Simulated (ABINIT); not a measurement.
## HfPbO3 in ABINIT: convergence with tolvrs

Input of the first run (tolvrs 0.01); the others differ in this setting and in those tied to it:

File run.abi:

```
# Pseudopotentials
pp_dirpath "./"
pseudos "82_Pb_14_3.0_3.1_pbe_n_v1.0.psp8, 72_Hf_12_2.3_3.0_pbe_n_v1.0.psp8, 08_O_6_1.2_1.4_pbe_n_v1.0.psp8"

# Structure
acell 3*1.0
rprim
     7.8527210061     0.0000000000     0.0000000000
     0.0000000000     7.8527210061     0.0000000000
     0.0000000000     0.0000000000     7.8527210061
ntypat 3
znucl 82 72 8
natom 5
typat 1 2 3 3 3
xred
     0.0000000000     0.0000000000     0.0000000000
     0.5000000000     0.5000000000     0.5000000000
     0.5000000000     0.5000000000     0.0000000000
     0.5000000000     0.0000000000     0.5000000000
     0.0000000000     0.5000000000     0.5000000000

# Plane-wave basis
ecut 40.0

# k points
kptopt 1
ngkpt 7 7 7
nshiftk 1
shiftk 0.0 0.0 0.0

# Exchange and correlation
ixc 11

# Bands and occupations
nband 27
occopt 7
tsmear 0.00183747

# SCF cycle
nstep 100
tolvrs 0.01

# Output
iomode 3
prtwf 0
prtden 0
prteig 0
prtebands 0
```

Potentials or basis: SPMS NC PBE v1.0.

Run with:

```bash
$ abinit run.abi > log 2>&1
```

The cell comes from a database or a generator and needn't be the stable form of this composition.

Hardware: 1 thread of Arm Neoverse V2 (shared host).

| tolvrs | energy less the tightest run, at zero smearing (meV/atom) | pressure (GPa) | SCF cycles | CPU time (s) | peak memory (GiB) |
| --- | --- | --- | --- | --- | --- |
| 0.01 | 0.00 | -0.12 | 7 | 82 | 0.13 |
| 0.001 | 0.00 | -0.07 | 8 | 86 | 0.13 |
| 0.0001 | 0.00 | -0.07 | 8 | 87 | 0.13 |
| 1e-05 | 0.00 | -0.07 | 8 | 89 | 0.13 |
| 1e-06 | 0.00 | -0.08 | 9 | 98 | 0.13 |
| 1e-08 | 0.00 | -0.08 | 11 | 120 | 0.13 |
| 1e-10 | 0.00 | -0.08 | 12 | 120 | 0.13 |
| 1e-13 | 0.00 | -0.08 | 14 | 140 | 0.13 |

Against the tightest run, the energy stays within 1 meV/atom from 0.01 on; the pressure stays within 0.1 GPa from 0.01 on. The tightest run that finished is the yardstick and may itself not be fully converged.
